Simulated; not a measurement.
**Energy, volume and coordination in HgO**

These are results of DFT PBE, scalar-relativistic, plane waves, PAW, not measurements. Settings: cutoff 420 eV, Γ-centred meshes spaced at most about 0.3 Å⁻¹, and about 0.25 Å⁻¹ or finer for metals (2π included), Gaussian smearing. No spin polarisation.

All energies are static (0 K, no zero-point motion). Rows are sorted by volume; energies count from the lowest form computed. Coordination counts O atoms around Hg (those within 1.25 times the shortest such distance or 1.15 times the sum of covalent radii; the shortest distance is added where it is long for a bond). The table shows 7 of 8 forms computed.

```csv
row,form,source,atoms,coordination,V (Å³/atom),gap on mesh (eV),ΔE (meV/atom)
1,"caesium chloride type, Pm-3m",invented,2,Hg 8 from 2.6 Å,13.8,0,508
2,"anti-nickel arsenide type, P6_3/mmc",invented,4,Hg 6 from 2.5 Å,14.8,0,245
3,"rock salt type, Fm-3m","COD, symmetry changed",2,Hg 6 from 2.5 Å,14.9,0,?
4,Pnma,"Materials Project, matches COD",8,Hg 2,18.7,1.42,0
5,C2/c,invented,4,Hg 2,18.8,1.45,2
6,P3_121,Materials Project,6,Hg 2,18.9,1.62,1
7,P6_3/mmc,invented,4,Hg 3,20.5,0,233
```

The cell of row 3:

```cif
data_structure
_symmetry_space_group_name_H-M 'Fm-3m'
_symmetry_Int_Tables_number 225
_cell_length_a 4.9219
_cell_length_b 4.9219
_cell_length_c 4.9219
_cell_angle_alpha 90.000
_cell_angle_beta 90.000
_cell_angle_gamma 90.000
_cell_volume 119.23
loop_
_atom_site_label
_atom_site_type_symbol
_atom_site_symmetry_multiplicity
_atom_site_Wyckoff_symbol
_atom_site_fract_x
_atom_site_fract_y
_atom_site_fract_z
_atom_site_occupancy
Hg1 Hg 4 a 0.00000 0.00000 0.00000 1
O1 O 4 b 0.50000 0.00000 0.00000 1
```

Problem. How far above the lowest form does the open row lie?

Solution. 192 meV/atom, which puts it above row 5 and below row 7. Counting O atoms around Hg, row 3 has Hg 6 from 2.5 Å and the lowest form (row 4) has Hg 2.

The lowest form is a structure that the Crystallography Open Database (COD) lists.

No dispersion correction is applied, so the spacing and binding between layers, chains or molecules are poorly described (Pnma, P3_121, C2/c), and this can change margins and order among such cells. These runs have no spin–orbit coupling, which can matter for Hg. Kohn–Sham gaps at this level usually fall short of measured ones. The missing spin–orbit coupling can work the other way here. Cells relaxed within their symmetry can be saddle points. Some structure types and database cells were kept out of the candidates from the start, so a known form may be missing.
